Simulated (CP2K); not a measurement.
TaS2:

```
Ta S
1.0
     3.33852    0.00000    0.00000
    -1.66926    2.89124    0.00000
     0.00000    0.00000   12.55107
Ta S
2 4
Direct
  0.00000 0.00000 0.75000
  0.00000 0.00000 0.25000
  0.33333 0.66667 0.37347
  0.66667 0.33333 0.87347
  0.66667 0.33333 0.62653
  0.33333 0.66667 0.12653
```

The cell is a database's computed one.

Base run:

- Program: CP2K 2026.2
- Functional: PBE
- Potentials or basis: POTENTIAL_UZH Ta GTH-PBE-q13, S GTH-PBE-q6; TZVP-MOLOPT-PBE-GTH basis
- Density cutoff: 6123 eV
- k mesh: 9 × 9 × 3
- Occupations: fermi-dirac, width 0.0259 eV
- Spin: no spin polarisation

Its results: band gap on the k mesh none (metal or under the smearing width); pressure 0.6 GPa; largest force 0.166 eV/Å.

Problem. The run is repeated on the same cell with these changes: functional from PBE to PBEsol; ngrids from 5 to 4. What comes out?

Solution. Band gap on the k mesh none (metal or under the smearing width); pressure -2.6 GPa; largest force 0.020 eV/Å.

Caveats: spin-orbit coupling is left out, which moves the levels of the heavy elements; this functional lacks dispersion, which binds the layers, so the pressure and a relaxed spacing across them are unreliable; the basis of atomic orbitals isn't converged, which shifts pressures, moduli and gaps; the potentials were made for another functional, which shifts forces and pressure (some runs).

Wall time of the runs with 6 atoms in the input: PBE band structure, 37 s; PBEsol band structure, 38 s. They ran on 2 threads of Arm Neoverse V2. Launch command: `OMP_NUM_THREADS=2 cp2k.psmp -i tas2_bands.inp -o tas2_bands.out`. Each time covers all that its run computed. The hosts were shared with other jobs, which can slow a run.
